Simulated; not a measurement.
Method: DFT PBE, scalar-relativistic, plane waves, PAW. Settings: cutoff 420 eV, Γ-centred meshes spaced at most about 0.3 Å⁻¹, and about 0.25 Å⁻¹ or finer for metals (2π included), Gaussian smearing. No spin polarisation.

Temperature and zero-point effects are left out.

Question: Which of these relaxed structures of GeAs₂ is the lowest in energy?
A.

```xyz
6
Lattice="5.2673 0.0000 0.0000 0.0000 5.2673 0.0000 0.0000 0.0000 5.6239" Properties=species:S:1:pos:R:3 pbc="T T T"
Ge    2.6337    2.6337    0.0000
Ge    0.0000    0.0000    0.0000
As    4.3917    1.7580    1.5365
As    3.5093    4.3917    4.0874
As    0.8757    3.5093    1.5365
As    1.7580    0.8757    4.0874
```

B.

```xyz
24
Lattice="10.7044 0.0000 0.0000 0.0000 15.5081 0.0000 0.0000 0.0000 3.7741" Properties=species:S:1:pos:R:3 pbc="T T T"
Ge    6.1059   13.1721    0.0000
Ge    4.5986    2.3360    0.0000
Ge    0.7537   10.0901    0.0000
Ge    9.9508    5.4181    0.0000
Ge    8.3957   11.2739    1.8870
Ge    2.3087    4.2343    1.8870
Ge    3.0435   11.9883    1.8870
Ge    7.6609    3.5198    1.8870
As    6.8509   10.8179    0.0000
As    3.8536    4.6902    0.0000
As    1.4987   12.4443    0.0000
As    9.2058    3.0638    0.0000
As    8.0930   14.6752    0.0000
As    2.6114    0.8329    0.0000
As    2.7408    8.5869    0.0000
As    7.9636    6.9212    0.0000
As    9.3807   13.6104    1.8870
As    1.3237    1.8977    1.8870
As    4.0285    9.6517    1.8870
As    6.6759    5.8564    1.8870
As   10.0199    9.3838    1.8870
As    0.6846    6.1243    1.8870
As    4.6676   13.8784    1.8870
As    6.0368    1.6297    1.8870
```

C.

```xyz
12
Lattice="6.3707 0.0000 0.0000 0.0000 6.3707 0.0000 0.0000 0.0000 6.3707" Properties=species:S:1:pos:R:3 pbc="T T T"
Ge    3.1853    3.1853    0.0000
Ge    0.0000    3.1853    3.1853
Ge    3.1853    0.0000    3.1853
Ge    0.0000    0.0000    0.0000
As    3.8813    3.8813    3.8813
As    2.4894    2.4894    2.4894
As    5.6747    0.6959    3.8813
As    0.6959    5.6747    2.4894
As    0.6959    3.8813    5.6747
As    5.6747    2.4894    0.6959
As    3.8813    5.6747    0.6959
As    2.4894    0.6959    5.6747
```

Answer: B. The next of these, A, lies 19 meV/atom higher. Forms: B Pbam; A P-42_1m; C pyrite type, Pa-3. Counting As atoms around Ge (those within 1.25 times the shortest such distance or 1.15 times the sum of covalent radii): B has Ge 4; A has Ge 4; C has Ge 6. B holds As–As chains (shortest 2.52 Å); A holds As–As pairs (shortest 2.48 Å); C holds As–As pairs (shortest 2.41 Å). Origin: A and C, invented; B, reached from a Materials Project cell.

The k mesh leaves some 4 meV/atom of noise in the energy of each metallic cell. Weakly bound directions are ill-defined at this level, which has no dispersion term (Pbam, P-42_1m), and this can change margins and order among such cells. Cells relaxed within their symmetry can be saddle points. Some structure types and database cells were kept out of the candidates from the start, so a known form may be missing.
